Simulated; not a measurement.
# ZrPRu (P-62m): notebook, part 2 of 2

Earlier steps stand in the parts before.

## Step 3: Relaxation of cell and atoms, LDA

input.yaml

```yaml
crystal:
  lattice:
    - [6.4543810399, 0.0, 0.0]
    - [-3.22719052, 5.5896579463, 0.0]
    - [0.0, 0.0, 3.80104855]
  atoms:
    - { symbol: Ru, position: [0.0, 0.24439269, 0.5] }
    - { symbol: Ru, position: [0.24439269, 0.0, 0.5] }
    - { symbol: Ru, position: [0.75560731, 0.75560731, 0.5] }
    - { symbol: Zr, position: [0.0, 0.58407478, 0.0] }
    - { symbol: Zr, position: [0.58407478, 0.0, 0.0] }
    - { symbol: Zr, position: [0.41592522, 0.41592522, 0.0] }
    - { symbol: P, position: [0.0, 0.0, 0.0] }
    - { symbol: P, position: [0.3333333333, 0.6666666667, 0.5] }
    - { symbol: P, position: [0.6666666667, 0.3333333333, 0.5] }
hamiltonian:
  xc: lda
  pseudopotentials: { kind: paw }
kpoints:
  mp_grid: { grid: [5, 5, 7] }
scf:
  occupations: { method: fermi_dirac, width: 0.05 }
output:
  forces: true
  stress: true
  eigenvalues: true
relax:
  f_tol: 0.01
  max_steps: 40
  cell: { stress_tol: 0.05 }
```

Potentials or basis: built-in PAW.

Run with:

```
$ dft run input.yaml --threads 4 --pin off --max-ram 11264MiB --backend cpu --events-out ev --progress --plain --runs-dir out
```

Log:

```text
Warning: RAYON_NUM_THREADS=4 ignored (pool sized by the plan → 4); use --threads N
Engine: dft, x86_64-unknown-linux-gnu
Pseudopotentials: kind: paw
Pseudopotential: Ru, paw, valence charge 16, recommended cutoff 420 eV (normal), Ru.paw
Pseudopotential: Zr, paw, valence charge 12, recommended cutoff 420 eV (normal), Zr.paw
Pseudopotential: P, paw, valence charge 5, recommended cutoff 420 eV (normal), P.paw
Functional definition: SPW92
  exchange = slater_x
  correlation = pw_c
Crystal: 9 atoms, lattice volume = 137.133 Å³
Basis set: ecut = 420 eV, 2725 PW (Γ)
Bands: 60, of which v1, the nominal top of the filled ones, is band 50 counted from 1 (49 counted from 0)
Symmetry: 12 space group operations
Space group: P-62m (ITA 189), of the structure as read, at distance tolerance 5.2e-5 Å
k-points: 20 of 175 (time reversal used)
Non-local potential: Ru, projectors of the file, l = 0: 3, l = 1: 2, l = 2: 2, l = 3: 1
Non-local potential: Zr, projectors of the file, l = 0: 3, l = 1: 2, l = 2: 2, l = 3: 2
Non-local potential: P, projectors of the file, l = 0: 2, l = 1: 2, l = 2: 2
PAW form: soft (Blöchl's): semilocal exchange-correlation on the pseudo side does not see the compensation charge
PAW frozen core: Ru, regenerated for the run's functional, and the local potential with it (the file was generated under x = pbe(κ = 0.804, μ = 0.2195149727645171), c = pbe(β = 0.06672455060314922))
PAW frozen core: Zr, regenerated for the run's functional, and the local potential with it (the file was generated under x = pbe(κ = 0.804, μ = 0.2195149727645171), c = pbe(β = 0.06672455060314922))
PAW frozen core: P, regenerated for the run's functional, and the local potential with it (the file was generated under x = pbe(κ = 0.804, μ = 0.2195149727645171), c = pbe(β = 0.06672455060314922))
PAW one-centre angular grid: Ru, 590 points (default); XC on 64 Gauss nodes
PAW one-centre angular grid: Zr, 590 points (default); XC on 64 Gauss nodes
PAW one-centre angular grid: P, 110 points (default); XC on 64 Gauss nodes
Initial density: superposition of atomic densities (neutral atoms: chi_scale 0, normalization atom), corrected by the library's trained network
Initial wavefunctions: pseudopotential atomic-orbital guess
Functional: x = slater, c = lda
SCF iter   1: F=—  HF=-31695.962919 eV  |F-HF|=—  |Δ(HF+E_count)|=         —  Δρ=6.37e-3  dr2=2.26e-2  ethr=1.77e-3  ⟨swp⟩=6.0  Hψ=4184  notcnv=0  defer=1
preconditioner: auto → Kerker (q_TF=auto, 2.584 Å⁻¹)  [metal: Δε(μ)=0.017 eV  Ē_g=6.078 eV  σ=0.050 eV  W_gap=0.09  n_scr=44 (ndim 8)  ℏωp=22.6 eV  f_vac=0.000  D(μ)=7.42/eV (n_scr^D=68)]
SCF iter   2: F=—  HF=-31695.960628 eV  |F-HF|=—  |Δ(HF+E_count)|=   2.29e-3  Δρ=3.56e-3  dr2=7.41e-3  ethr=2.28e-5  ⟨swp⟩=2.0  Hψ=1639  notcnv=0  defer=5
SCF iter   3: F=—  HF=-31695.959144 eV  |F-HF|=—  |Δ(HF+E_count)|=   1.48e-3  Δρ=5.35e-4  dr2=5.58e-4  ethr=7.48e-6  ⟨swp⟩=2.4  Hψ=1898  notcnv=0  defer=5
SCF iter   4: F=—  HF=-31695.959058 eV  |F-HF|=—  |Δ(HF+E_count)|=   8.65e-5  Δρ=1.99e-4  dr2=8.31e-5  ethr=5.64e-7  ⟨swp⟩=1.1  Hψ=1210  notcnv=0  defer=5
SCF iter   5: F=—  HF=-31695.959039 eV  |F-HF|=—  |Δ(HF+E_count)|=   1.88e-5  Δρ=3.34e-5  dr2=2.69e-6  ethr=8.39e-8  ⟨swp⟩=2.0  Hψ=1733  notcnv=0  defer=5
SCF iter   6: F=—  HF=-31695.959038 eV  |F-HF|=—  |Δ(HF+E_count)|=   6.68e-7  Δρ=8.79e-6  dr2=1.55e-7  ethr=2.72e-9  ⟨swp⟩=2.0  Hψ=1946  notcnv=0  defer=5
[... 93 lines left out ...]
Internal energy: -31696.048582 eV  (E = F + TS)
E sigma→0 (E₀):  -31696.076348 eV
Entropy (-TS):   -0.055532 eV (-6.170 meV/atom)
Fermi energy:    18.562211 eV
--- Per-component energies (eV) ---
  E_band       = -364.225642
  E_kinetic    = 2793.670642
  E_local      = -6777.335286  (includes V_loc(G=0)·N_el)
  E_nonlocal   = 1401.337111
  E_hartree    = 2332.092327
  E_xc         = -1250.740535
  E_vxc        = -1493.710278  (∫ρ·V_xc dr)
  E_paw        = -20193.739929  (= ΣΔE_a)
  E_vpaw       = -952.371901  (= ΣTr[D̂ρ^β])
  E_aug_tail   = -0.000583  (compensation charges beyond the density's cutoff)
  E_ewald      = -10004.510642
  E_core_change = 3.178312  (= ΣΔE_core)
  E_smearing   = -0.055532  (= −TS)
  E_closure    = 0.000000  (closes the sum)
  Σ components = -31696.104113   (vs F -31696.104113, Δ=0.00e0)
--- Forces (eV/Å), atoms counted from 1 ---
  atom   1  Ru     0.00045736    -0.00079217    -0.00000000
  atom   2  Ru    -0.00091472    -0.00000000     0.00000000
  atom   3  Ru     0.00045736     0.00079217     0.00000000
  atom   4  Zr     0.00000107    -0.00000186    -0.00000000
  atom   5  Zr    -0.00000214     0.00000000     0.00000000
  atom   6  Zr     0.00000107     0.00000186     0.00000000
  atom   7  P      0.00000000    -0.00000000    -0.00000000
  atom   8  P     -0.00000000    -0.00000000     0.00000000
  atom   9  P     -0.00000000     0.00000000     0.00000000
  max |Σ_I F_I| component: 1.51e-16 eV/Å
--- Stress (GPa, compression-positive) ---
       -0.002918      -0.000000      -0.000000
       -0.000000      -0.002918       0.000000
       -0.000000       0.000000      -0.016593
  P = ⅓ Tr σ = -0.0075 GPa (-0.075 kbar)
--- Band table (eV; the first three rows and the last of 20) ---
  k-point 0: bands = ["-53.9532", "-53.9086", "-53.9086", "-30.1723", "-30.1229", "-30.1229", "-24.4347", "-24.1785", "-24.1785", "-23.9937", "-23.9937", "-23.9443", "-23.9308", "-23.8772", "-23.8772", "-8.6615", "-8.4359", "-8.4359", "-8.3487", "-8.2799", "-8.2799", "-8.2224", "-8.1097", "-8.1097", "5.6386", "6.8132", "7.6725", "12.2605", "12.2605", "12.3400", "12.9843", "12.9843", "13.4960", "13.8738", "14.3481", "14.3481", "14.9422", "14.9422", "15.5149", "15.6280", "15.6280", "16.2540", "16.2540", "16.3531", "16.4816", "16.4816", "18.0395", "18.4354", "18.4354", "18.6005", "19.0634", "19.3709", "19.3709", "19.8512", "20.0806", "20.0806", "20.8714", "21.3780", "21.3780", "21.7170"]
  k-point 1: bands = ["-53.9530", "-53.9085", "-53.9085", "-30.1713", "-30.1210", "-30.1210", "-24.4344", "-24.1794", "-24.1794", "-23.9934", "-23.9934", "-23.9440", "-23.9331", "-23.8807", "-23.8807", "-8.6547", "-8.4307", "-8.4307", "-8.3868", "-8.3054", "-8.3054", "-8.2218", "-8.1076", "-8.1076", "5.8378", "6.8891", "7.5338", "12.2949", "12.4505", "12.4505", "13.1279", "13.1279", "13.6740", "13.6860", "14.1579", "14.1579", "14.9294", "14.9294", "15.2760", "15.2760", "15.3352", "16.0453", "16.2333", "16.2333", "17.0664", "17.0664", "18.1921", "18.4314", "18.5382", "18.5382", "19.1656", "19.2825", "19.2825", "20.0892", "20.1206", "20.1206", "20.5571", "20.9906", "20.9906", "21.3870"]
  k-point 2: bands = ["-53.9528", "-53.9083", "-53.9083", "-30.1691", "-30.1169", "-30.1169", "-24.4335", "-24.1813", "-24.1813", "-23.9925", "-23.9925", "-23.9432", "-23.9385", "-23.8887", "-23.8887", "-8.6393", "-8.4710", "-8.4192", "-8.4192", "-8.3620", "-8.3620", "-8.2205", "-8.1029", "-8.1029", "6.3255", "7.0768", "7.2470", "12.2014", "12.8760", "12.8760", "12.9657", "13.3325", "13.3325", "13.7142", "13.7142", "14.0553", "15.0951", "15.0990", "15.0990", "15.2470", "15.2470", "16.0089", "16.3871", "16.3871", "17.2637", "17.2637", "17.6640", "18.3095", "18.5587", "18.5587", "19.2026", "19.3761", "19.3761", "19.6276", "20.1276", "20.1276", "20.5192", "20.5192", "20.9394", "22.3470"]
  k-point 19: bands = ["-53.9525", "-53.9081", "-53.9081", "-30.1455", "-30.1347", "-30.1145", "-24.4313", "-24.1823", "-24.1803", "-23.9964", "-23.9946", "-23.9491", "-23.9400", "-23.8928", "-23.8911", "-8.5106", "-8.4791", "-8.4555", "-8.4266", "-8.4165", "-8.3388", "-8.2322", "-8.2208", "-8.1445", "6.8075", "7.1237", "7.2146", "11.3704", "12.4641", "12.6296", "13.3339", "13.3892", "13.6824", "13.7579", "13.9281", "14.1420", "15.3155", "15.6025", "15.6521", "15.7849", "15.9089", "16.0959", "16.1184", "16.4674", "16.5364", "16.8994", "17.0669", "17.1057", "17.7561", "17.7604", "19.1359", "19.8530", "20.4184", "20.6132", "20.7027", "21.0278", "21.0473", "21.6460", "21.6495", "21.9301"]
--- Relaxed structure (6 steps of the walk, 6 accepted, 1 SCFs on fresh bases) ---
  F+E_penalty+E_count = -31696.10411336 eV   max|allowed force component| = 9.147e-4 eV/Å   (the final SCF, on the basis selected at the relaxed cell)
  cell:  # Å, volume = 131.9110 Å³
    - [6.373395265213941, 2.850550156603891e-11, -7.532931612883497e-35]
    - [-3.1866976326316565, 5.51952220802048, 2.896637787574379e-35]
    - [-4.436217602783335e-35, -5.914956803711112e-36, 3.7498042128748756]
  atoms:
    - { symbol: Ru, position: [-1.3877787807814457e-17, 0.2442427958836875, 0.4999999999999999] }
    - { symbol: Ru, position: [0.2442427958836875, -7.547531143264107e-21, 0.4999999999999999] }
    - { symbol: Ru, position: [0.7557572041163123, 0.7557572041163124, 0.4999999999999999] }
    - { symbol: Zr, position: [1.1102230246251565e-16, 0.5840003577900205, 6.681911775230489e-52] }
    - { symbol: Zr, position: [0.5840003577900204, -3.739268747355611e-21, 1.3363823550460978e-51] }
    - { symbol: Zr, position: [0.4159996422099794, 0.4159996422099794, 6.681911775230489e-52] }
    - { symbol: P, position: [-4.901070232291452e-20, 3.232762430763725e-21, 0.0] }
    - { symbol: P, position: [0.33333333333333326, 0.6666666666666666, 0.4999999999999999] }
    - { symbol: P, position: [0.6666666666666665, 0.3333333333333332, 0.4999999999999999] }
```

Wall time 59 s (4 threads of Intel Xeon at 2.50GHz (Skylake/Cascade Lake), shared host); peak memory 0.6 GiB.

Results:

```yaml
Free_energy: -31696.1041 eV
Relaxed_volume: 14.66 Å³/atom
Relaxed_cell: a = 6.373 Å, b = 6.373 Å, c = 3.750 Å, α = 90.00°, β = 90.00°, γ = 120.00°
Space_group_after_relaxing_to_0.05_Å: P-62m (No. 189)
Energy_gained_by_relaxing: 16.1 meV/atom
Ionic_steps: 7
Pressure_after_relaxing: 0.0 GPa
Band_gap_on_the_k_mesh: none (metal or under the smearing width)
```

Step by step:
| step | energy change (eV) | largest force (eV/Å) | volume (Å³) |
| --- | --- | --- | --- |
| 1 | 0.0000 | 0.0996 | 137.13 |
| 2 | -0.0177 | 0.0938 | 127.29 |
| 3 | -0.1453 | 0.0464 | 132.22 |
| 4 | -0.1457 | 0.0960 | 131.93 |
| 5 | -0.1463 | 0.0106 | 131.91 |
| 6 | -0.1464 | 0.0008 | 131.91 |
| 7 | -0.1451 | 0.0009 | 131.91 |

Final structure:
```xyz
9
Lattice="6.3734 0.0000 0.0000 -3.1867 5.5195 0.0000 0.0000 0.0000 3.7498" Properties=species:S:1:pos:R:3 pbc="T T T"
Ru   -0.7783    1.3481    1.8749
Ru    1.5567    0.0000    1.8749
Ru    2.4084    4.1714    1.8749
Zr   -1.8610    3.2234    0.0000
Zr    3.7221    0.0000    0.0000
Zr    1.3257    2.2961    0.0000
P     0.0000    0.0000    0.0000
P     0.0000    3.6797    1.8749
P     3.1867    1.8398    1.8749
```

Levels at points of the mesh, in eV from the Fermi level:
| k point | band 48 | band 49 | band 50 | band 51 | band 52 | band 53 |
| --- | --- | --- | --- | --- | --- | --- |
| (0.00, 0.00, 0.00) | -0.13 | -0.13 | 0.04 | 0.50 | 0.81 | 0.81 |

Caveat: the plane-wave basis is chosen anew once the cell has moved, so the energies of steps on either side of that aren't comparable; the PAW data sets come from PBE, with cores solved anew for the run's functional, which leaves a small shift of forces and pressure.
